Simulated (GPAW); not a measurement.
# TiAs (P6_3/mmc) in GPAW: settings compared

One crystal, TiAs, is run at these levels: PBEsol, LDA; tasks: band structure.

Program: GPAW 26.7.0. These are calculated values, not measurements. Logs are shortened: lines on timing, memory, paths and dates and some standing lists are left out, and cuts for length are marked. The log counts tension as positive stress, the text compression.

**1. The structure**

Symmetry: P6_3/mmc, No. 194, hexagonal system. The conventional cell has a = 3.650 Å, b = 3.650 Å, c = 12.300 Å, α = 90.00°, β = 90.00°, γ = 120.00°. As (site symmetry -6m2) is surrounded by 6 Ti at 2.61 Å. Around As (site symmetry -3m) lie 6 Ti at 2.61 Å. Ti (site symmetry 3m) has 6 As at 2.61 Å as nearest neighbours.

**2. Band structure, PBEsol**

Contents of run.py:

```python
from ase import Atoms
from ase.dft.bandgap import bandgap
from ase.io import write
from ase.units import GPa
from gpaw import GPAW, PW, setup_paths

setup_paths.insert(0, '.')

atoms = Atoms(['As', 'As', 'As', 'As', 'Ti', 'Ti', 'Ti', 'Ti'],
              cell=[[3.65, 0.0, 0.0],
                    [-1.825, 3.1609927238, 0.0],
                    [0.0, 0.0, 12.3]],
              scaled_positions=[[0.6666666667, 0.3333333333, 0.25],
                                [0.3333333333, 0.6666666667, 0.75],
                                [0.0, 0.0, 0.5],
                                [0.0, 0.0, 0.0],
                                [0.6666666667, 0.3333333333, 0.875],
                                [0.3333333333, 0.6666666667, 0.375],
                                [0.6666666667, 0.3333333333, 0.625],
                                [0.3333333333, 0.6666666667, 0.125]],
              pbc=True)

calc = GPAW(mode=PW(600),
            xc='PBEsol',
            kpts={'size': (6, 6, 2), 'gamma': True},
            occupations={'name': 'fermi-dirac', 'width': 0.05},
            nbands=61,
            convergence={'density': 1e-05, 'energy': 1e-05},
            maxiter=150,
            txt='gpaw.txt')
atoms.calc = calc
energy = atoms.get_potential_energy()
forces = atoms.get_forces()
stress = atoms.get_stress()
calc.write('gs.gpw')
write('result.traj', atoms)
print(f'Energy: {energy:.6f} eV')
print('Forces (eV/A):')
print(forces.round(4))
print('Stress (GPa):', (stress / GPa).round(3))
print('Fermi level:', round(calc.get_fermi_level(), 4), 'eV')
print(f'Gap: {bandgap(calc)[0]:.4f} eV, direct: {bandgap(calc, direct=True)[0]:.4f} eV')

path = atoms.cell.bandpath('GMKGALHA,LM,KH', npoints=60, eps=1e-4)
bs_calc = calc.fixed_density(kpts=path, symmetry='off', nbands=91,
                             convergence={'bands': 'CBM+6.0', 'eigenstates': 1e-6}, txt='bands.txt')
bs = bs_calc.band_structure()
bs.write('bs.json')
print(f'Gap on the path: {bandgap(bs_calc)[0]:.4f} eV')
```

Potentials or basis: PAW data sets generated in the run's folder for this functional, pw.

Command:

```sh
gpaw-setup -f PBEsol As Ti
OMP_NUM_THREADS=1 python run.py
```

gpaw.txt:

```text
__  _  _
 | _ |_)|_||  |
 |__||  | ||/\| - 26.7.0

Input parameters:
  mode=PW(ecut=600.0),
  convergence={'density': 1e-05, 'energy': 1e-05},
  kpts=MonkhorstPack(size=(6, 6, 2), gamma=True),
  maxiter=150,
  nbands=61,
  occupations=Occupations(name='fermi-dirac', width=0.05),
  xc=XC(name='PBEsol')

Diagonalizing LCAO Hamiltonian
Converting LCAO to pw mode

            Ti

        As

            Ti

       Asi

            As
        Ti

       As

Atoms  # Å, Bohr magnetons
|   | symbol |         x |        y |         z |    initial magnetic moments |
|---|--------|-----------|----------|-----------|-----------------------------|
| 0 |     As |  1.825000 | 1.053664 |  3.075000 | ( 0.0000,  0.0000,  0.0000) |
| 1 |     As | -0.000000 | 2.107328 |  9.225000 | ( 0.0000,  0.0000,  0.0000) |
| 2 |     As |  0.000000 | 0.000000 |  6.150000 | ( 0.0000,  0.0000,  0.0000) |
| 3 |     As |  0.000000 | 0.000000 |  0.000000 | ( 0.0000,  0.0000,  0.0000) |
| 4 |     Ti |  1.825000 | 1.053664 | 10.762500 | ( 0.0000,  0.0000,  0.0000) |
| 5 |     Ti | -0.000000 | 2.107328 |  4.612500 | ( 0.0000,  0.0000,  0.0000) |
| 6 |     Ti |  1.825000 | 1.053664 |  7.687500 | ( 0.0000,  0.0000,  0.0000) |
| 7 |     Ti | -0.000000 | 2.107328 |  1.537500 | ( 0.0000,  0.0000,  0.0000) |

Unit cell  # Å
| periodic |         x |        y |         z |   lengths |     angles |
|----------|-----------|----------|-----------|-----------|------------|
|      yes |  3.650000 | 0.000000 |  0.000000 |  3.650000 |  90.000000 |
|      yes | -1.825000 | 3.160993 |  0.000000 |  3.650000 |  90.000000 |
|      yes |  0.000000 | 0.000000 | 12.300000 | 12.300000 | 120.000000 |

Number of symmetries: 12
Symmetry operations  # r_c * U_cc + t_c -> r_c
|    | kind |            matrix            |
|----|------|------------------------------|
|  0 |  σ   |  1, 1, 0,  0,-1, 0,  0, 0, 1 |
|  1 |  S6  |  1, 1, 0, -1, 0, 0,  0, 0,-1 |
|  2 |  E   |  1, 0, 0,  0, 1, 0,  0, 0, 1 |
|  3 |  C2  |  1, 0, 0, -1,-1, 0,  0, 0,-1 |
|  4 |  C2  |  0, 1, 0,  1, 0, 0,  0, 0,-1 |
|  5 |  C3  |  0, 1, 0, -1,-1, 0,  0, 0, 1 |
|  6 |  S6  |  0,-1, 0,  1, 1, 0,  0, 0,-1 |
|  7 |  σ   |  0,-1, 0, -1, 0, 0,  0, 0, 1 |
|  8 |  σ   | -1, 0, 0,  1, 1, 0,  0, 0, 1 |
|  9 |  i   | -1, 0, 0,  0,-1, 0,  0, 0,-1 |
| 10 |  C3  | -1,-1, 0,  1, 0, 0,  0, 0, 1 |
| 11 |  C2  | -1,-1, 0,  0, 1, 0,  0, 0,-1 |

BZ-sampling:
  Number of BZ points: 72
  Number of IBZ points: 14

  Monkhorst-Pack size: [6, 6, 2]
  Monkhorst-Pack shift: [0.08333333333333333, 0.08333333333333333, 0.25]

K-points  # in reciprocal-cell coordinates
|     |                                coordinates |     weight |
|-----|--------------------------------------------|------------|
|   0 | (  0.00000000,   0.00000000,   0.00000000) | 0.01388889 |
|   1 | (  0.00000000,   0.00000000,   0.50000000) | 0.01388889 |
|   2 | (  0.16666667,   0.00000000,   0.00000000) | 0.08333333 |
|   3 | (  0.16666667,   0.00000000,   0.50000000) | 0.08333333 |
|   4 | (  0.33333333,  -0.16666667,   0.00000000) | 0.08333333 |
|   5 | (  0.33333333,  -0.16666667,   0.50000000) | 0.08333333 |
|   6 | (  0.33333333,   0.00000000,   0.00000000) | 0.08333333 |
|   7 | (  0.33333333,   0.00000000,   0.50000000) | 0.08333333 |
|   8 | (  0.33333333,   0.33333333,   0.00000000) | 0.02777778 |
|   9 | (  0.33333333,   0.33333333,   0.50000000) | 0.02777778 |
| ... |                                            |            |
|  13 | (  0.50000000,   0.50000000,   0.50000000) | 0.04166667 |

Plane wave coefficients: 4802
Cutoff: 600.0 eV

Spin-components: 1 (collinear spins)
Bands:           61
Projectors:      44
Spin-degeneracy: 2
Datatype:        complex128

Parallelization:
  kpt:    1
  domain: 1
  band:   1

Density:
  Valence electrons: 68.0
  Components: 1
  Grid points: [21 21 70]
  Charge: 0.0  # |e|

Potential:
  Grid points: [21 21 70]

species:
  As:
    name:    Arsenic
    Z:       33.0
    valence: 5
    core:    28
    charge:  0.0  # [|e|]
    compensation charges:
      type: gauss
      rc: 0.33  # [Å]
      lmax: 2
    cutoffs:
      filter: 1.87  # [Å]
      core: 2.96  # [Å]
    projectors
    | kind |    occ | energy [eV] | rcut [Å] |
    |------|--------|-------------|----------|
    |   4s |  2.000 |     -14.495 |    1.058 |
    |   4p |  3.000 |      -5.197 |    1.058 |
    |    s |        |      12.716 |    1.058 |
    |    p |        |      22.014 |    1.058 |
    |    d |        |       0.000 |    1.058 |

    Using partial waves for As as LCAO basis

  Ti:
    name:    Titanium
    Z:       22.0
    valence: 12
    core:    10
    charge:  0.0  # [|e|]
    compensation charges:
      type: gauss
      rc: 0.38  # [Å]
      lmax: 2
    cutoffs:
      filter: 2.23  # [Å]
      core: 1.02  # [Å]
    projectors
    | kind |    occ | energy [eV] | rcut [Å] |
    |------|--------|-------------|----------|
    |   3s |  2.000 |     -62.441 |    1.270 |
    |   4s |  2.000 |      -4.477 |    1.270 |
    |   3p |  6.000 |     -38.776 |    1.058 |
    |   4p |  0.000 |      -1.449 |    1.058 |
    |   3d |  2.000 |      -4.275 |    1.058 |
    |    d |        |      22.937 |    1.058 |

    Using partial waves for Ti as LCAO basis

Reference energy: -338628.762908  # eV

eigensolver:
  PPCG
  Converge bands: occupied
  niter=2

density mixing:
  MSR1-Mixer
  Pratt-step length: 0.05
  Maximum mixing coefficient: 0.75
  Old densities: 10
  SVD Regularization: 0.005
  Good broyden scale: 1.0
  Trust region scale: 1.0
  Backstep threshold: 4.0
  History deletion threshold: 6.0
  Fourier metric: weight=20.0, sigma=0.015

occupation numbers:
  Fermi-Dirac:
    width: 0.0500  # eV

poisson solver:
  ecut: 4800.0  # eV

xc functional:
  name: PBEsol with 2 nearest neighbor stencil

convergence criteria:
- Maximum integral of absolute [dens]ity change: 1e-05 electrons / valence electron
- Maximum [total energy] change in last 3 cyles: 1e-05 eV / valence electron
- Maximum integral of absolute [eigenst]ate change: 4e-08 eV^2 / valence electron
maximum number of iterations: 150

SCF iterations
|iter     | |      energy | eigst |  dens |
|---------|-|-------------|-------|-------|
|iter:   1| |  -57.417820 | +0.24 |       |
|iter:   2| |  -57.173025 | -2.03 | -1.21 |
|iter:   3| |  -56.617000 | -1.52 | -1.28 |
|iter:   4| |  -56.622319 | -2.97 | -1.65 |
|iter:   5| |  -56.690811 | -2.89 | -1.93 |
|iter:   6| |  -56.635637 | -3.36 | -1.91 |
|iter:   7| |  -56.630382 | -4.29 | -2.37 |
|iter:   8| |  -56.630500 | -4.91 | -2.96 |
|iter:   9| |  -56.630514c| -5.85 | -3.62 |
|iter:  10| |  -56.630510c| -6.91 | -4.20 |
|iter:  11| |  -56.630510c| -7.64c| -4.61 |
|iter:  12| |  -56.630510c| -8.08c| -4.98 |
|iter:  13| |  -56.630510c| -8.42c| -5.67c|

Converged in 13 steps
Energy contributions relative to reference atoms: (reference = -338628.762908)

Energy contributions:
  Kinetic:          65.629399
  Coulomb:         -64.064066
  Zero:             -0.106727
  External:          0.000000
  Xc:              -58.067573
  Entropy:          -0.043084
  Spinorbit:         0.000000
  ----------------------------
  Free energy:     -56.652052
  Extrapolated:    -56.630510

dipole moment: (-12.084210, -20.930465, -40.722160)  # |e|*Ang

Fermi level: 8.541
Eigenvalues  # (at kpt = [0.000, 0.000, 0.000])
| band index |      eig [eV] | occ [0-2] |
|------------|---------------|-----------|
|          0 |       -48.658 |     2.000 |
|        ... |               |           |
|         26 |         6.595 |     2.000 |
|         27 |         6.638 |     2.000 |
|         28 |         6.638 |     2.000 |
|         29 |         7.595 |     2.000 |
|         30 |         8.346 |     1.961 |
|         31 |         8.346 |     1.961 |
[... 8 lines left out ...]
|         40 |         9.446 |     0.000 |
|         41 |         9.446 |     0.000 |
|        ... |               |           |
|         60 |        17.973 |     0.000 |

No gap
No difference between direct/indirect transitions

Forces  # eV/Ang
|        x |        y |        z |
|----------|----------|----------|
|  0.00000 |  0.00000 |  0.00001 |  # As   0
|  0.00000 | -0.00000 | -0.00001 |  # As   1
| -0.00000 |  0.00000 |  0.00000 |  # As   2
| -0.00000 |  0.00000 |  0.00000 |  # As   3
| -0.00000 | -0.00000 |  0.88295 |  # Ti   4
|  0.00000 |  0.00000 |  0.88295 |  # Ti   5
|  0.00000 |  0.00000 | -0.88295 |  # Ti   6
|  0.00000 |  0.00000 | -0.88295 |  # Ti   7

Stress tensor  # eV/Ang^3
|        x |        y |        z |
|----------|----------|----------|
| 0.035475 | 0.000000 | 0.000000 |
| 0.000000 | 0.035475 | 0.000000 |
| 0.000000 | 0.000000 | 0.039337 |

# Writing to gs.gpw (mode='')
```

stdout:

```text
Energy: -56.630510 eV
Forces (eV/A):
[[ 0.      0.      0.    ]
 [ 0.     -0.     -0.    ]
 [-0.      0.      0.    ]
 [-0.      0.      0.    ]
 [-0.     -0.      0.8829]
 [ 0.      0.      0.8829]
 [ 0.      0.     -0.8829]
 [ 0.      0.     -0.8829]]
Stress (GPa): [5.684 5.684 6.303 0.    0.    0.   ]
Fermi level: 8.5414 eV
Gap: 0.0000 eV, direct: 0.0000 eV
Gap on the path: 0.0000 eV
```

bands.txt:

```text
Diagonalizing LCAO Hamiltonian
Converting LCAO to pw mode
convergence criteria:
- Maximum integral of absolute [eigenst]ate change: 1e-06 eV^2 / valence electron
maximum number of iterations: 150

SCF iterations
|iter     | |      energy | eigst |  dens |
|---------|-|-------------|-------|-------|
|iter:   1| |             | +0.78 |       |
[... 66 lines left out ...]
         [0.02564103, 0.02564103, 0.5       ],
         [0.        , 0.        , 0.5       ],
         [0.5       , 0.        , 0.5       ],
         [0.5       , 0.        , 0.25      ],
         [0.5       , 0.        , 0.        ],
         [0.33333333, 0.33333333, 0.        ],
         [0.33333333, 0.33333333, 0.25      ],
         [0.33333333, 0.33333333, 0.5       ]])),
  maxiter=150,
  nbands=91,
  occupations=Occupations(name='fermi-dirac', width=0.05),
  symmetry=Symmetry(point_group=False, time_reversal=False),
  xc=XC(name='PBEsol')
```

It took 7.3 min on 1 thread of Arm Neoverse V1, shared host; peak memory 0.84 GiB.

What came out:

```
Free energy             : -56.6521 eV
Pressure                : -5.9 GPa
Largest force           : 0.883 eV/Å
Band gap along the path : none (metal or under the smearing width)
```

Forces on the atoms (eV/Å):
```
As   0.000  0.000  0.000
As   0.000  0.000  0.000
As   0.000  0.000  0.000
As   0.000  0.000  0.000
Ti   0.000  0.000  0.883
Ti   0.000  0.000  0.883
Ti   0.000  0.000 -0.883
Ti   0.000  0.000 -0.883
```

Stress tensor (GPa, compression positive):
```
-5.68  0.00  0.00
 0.00 -5.68  0.00
 0.00  0.00 -6.30
```

Levels at the corners of the path, in eV from the Fermi level:
```tsv
point	band 31	band 32	band 33	band 34	band 35	band 36	band 37	band 38
Γ	-0.20	-0.20	-0.14	-0.14	0.32	0.32	0.51	0.53
M	-2.28	-1.57	-1.36	-0.52	-0.12	0.81	0.97	1.11
K	-2.84	-2.83	0.15	0.58	0.58	0.74	0.88	0.92
Γ	-0.20	-0.20	-0.14	-0.14	0.32	0.32	0.51	0.53
A	-0.96	-0.96	-0.05	-0.05	-0.05	-0.05	0.45	0.45
L	-1.72	-1.72	-1.17	-1.17	0.53	0.53	1.14	1.14
H	-2.67	-2.67	0.35	0.35	0.66	0.66	0.72	0.72
A	-0.96	-0.96	-0.05	-0.05	-0.05	-0.05	0.45	0.45
L	-1.72	-1.72	-1.17	-1.17	0.53	0.53	1.14	1.14
M	-2.28	-1.57	-1.36	-0.52	-0.12	0.81	0.97	1.11
K	-2.84	-2.83	0.15	0.58	0.58	0.74	0.88	0.92
H	-2.67	-2.67	0.35	0.35	0.66	0.66	0.72	0.72
```

**3. Band structure, LDA**

run.py, as its differences from that of step 2:

```diff
@@ -4,5 +4,3 @@
 from ase.units import GPa
-from gpaw import GPAW, PW, setup_paths
-
-setup_paths.insert(0, '.')
+from gpaw import GPAW, PW
 
@@ -23,3 +21,3 @@
 calc = GPAW(mode=PW(600),
-            xc='PBEsol',
+            xc='LDA',
             kpts={'size': (6, 6, 2), 'gamma': True},
```

Potentials or basis: the program's PAW data sets (release 1.2.1) made for this functional, pw.

Command:

```sh
OMP_NUM_THREADS=1 python run.py
```

Wall time 7 min (1 thread of Arm Neoverse V1, shared host); peak memory 0.84 GiB.

Results (log left out):

```yaml
Free_energy: -59.0887 eV
Pressure: -9.1 GPa
Largest_force: 0.857 eV/Å
Band_gap_along_the_path: none (metal or under the smearing width)
```

Forces in eV/Å, atoms in the order of the input:
```
As   0.000  0.000  0.000
As   0.000  0.000  0.000
As   0.000  0.000  0.000
As   0.000  0.000  0.000
Ti   0.000  0.000  0.856
Ti   0.000  0.000  0.857
Ti   0.000  0.000 -0.857
Ti   0.000  0.000 -0.856
```

Stress tensor (GPa, compression positive):
```
-8.73  0.00  0.00
 0.00 -8.73  0.00
 0.00  0.00 -9.74
```

Levels at the corners of the path, in eV from the Fermi level:
```tsv
point	band 31	band 32	band 33	band 34	band 35	band 36	band 37	band 38
Γ	-0.20	-0.20	-0.14	-0.14	0.32	0.32	0.51	0.54
M	-2.26	-1.54	-1.32	-0.50	-0.12	0.81	0.96	1.08
K	-2.81	-2.81	0.15	0.58	0.58	0.73	0.87	0.91
Γ	-0.20	-0.20	-0.14	-0.14	0.32	0.32	0.51	0.54
A	-0.95	-0.95	-0.05	-0.05	-0.05	-0.05	0.45	0.45
L	-1.69	-1.69	-1.14	-1.14	0.52	0.52	1.12	1.12
H	-2.64	-2.64	0.35	0.35	0.65	0.65	0.71	0.71
A	-0.95	-0.95	-0.05	-0.05	-0.05	-0.05	0.45	0.45
L	-1.69	-1.69	-1.14	-1.14	0.52	0.52	1.12	1.12
M	-2.26	-1.54	-1.32	-0.50	-0.12	0.81	0.96	1.08
K	-2.81	-2.81	0.15	0.58	0.58	0.73	0.87	0.91
H	-2.64	-2.64	0.35	0.35	0.65	0.65	0.71	0.71
```
